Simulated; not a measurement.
# BeTe: frozen-core PAW against all-electron methods

```
CELL_PARAMETERS angstrom
0.00000 2.83146 2.83146
2.83146 0.00000 2.83146
2.83146 2.83146 0.00000
ATOMIC_POSITIONS crystal
Be 0.00000 0.00000 0.00000
Te 0.25000 0.25000 0.25000
```

Atom numbers follow the list: Be1, Te2.

Conventional cell: a = 5.663 Å, b = 5.663 Å, c = 5.663 Å, α = 90.00°, β = 90.00°, γ = 90.00°. Be (atom 1) has 4 Te at 2.45 Å as nearest neighbours. Te (atom 2) is surrounded by 4 Be at 2.45 Å.

The cell is the one relaxed in the Materials Project (mp-252), not relaxed further here; entries there can be hypothetical.

Spin–orbit coupling is left out, though it moves levels of the heavy atoms by tenths of an eV or more.

Methods: DFT, r2SCAN, PAW with the program's default frozen-core files, scalar-relativistic; DFT, r2SCAN, all-electron PAW with datasets made for the crystal, scalar-relativistic; DFT, r2SCAN, all-electron LAPW, scalar-relativistic.

For PAW: a Γ-centred 8×8×8 k mesh, Fermi–Dirac smearing of 0.02 eV, cutoff 500 eV, no spin polarisation; the PAW files were made with PBE, and the program remakes their frozen cores for this functional. The crystal-made all-electron datasets (AE datasets) take a cutoff of 240 eV at this cell. LAPW targets a basis error of 1 meV/atom. The runs share mesh, smearing and spin set-up. Plane-wave (PAW) pressures include the program's estimate of the Pulay term.

Stress and pressure are positive in compression.

Levels count from the top of the valence band.

```tsv
quantity	PAW	AE datasets	LAPW
pressure (GPa)	-0.18	-0.16	-0.15
band gap (eV)	2.382	2.381	2.381
highest filled level at Γ (eV)	0.000	0.000	0.000
lowest empty level at Γ (eV)	4.043	4.043	4.042
highest filled level at U (eV)	-2.257	-2.258	-2.258
lowest empty level at U (eV)	3.105	3.105	3.104
highest filled level at X (eV)	-2.679	-2.680	-2.680
lowest empty level at X (eV)	2.382	2.381	2.381
```

Timing: 3 timed runs behind this (inputs of 2 atoms) took 12 to 27 s of wall time each, on one thread (processor not recorded). The program was a development build.
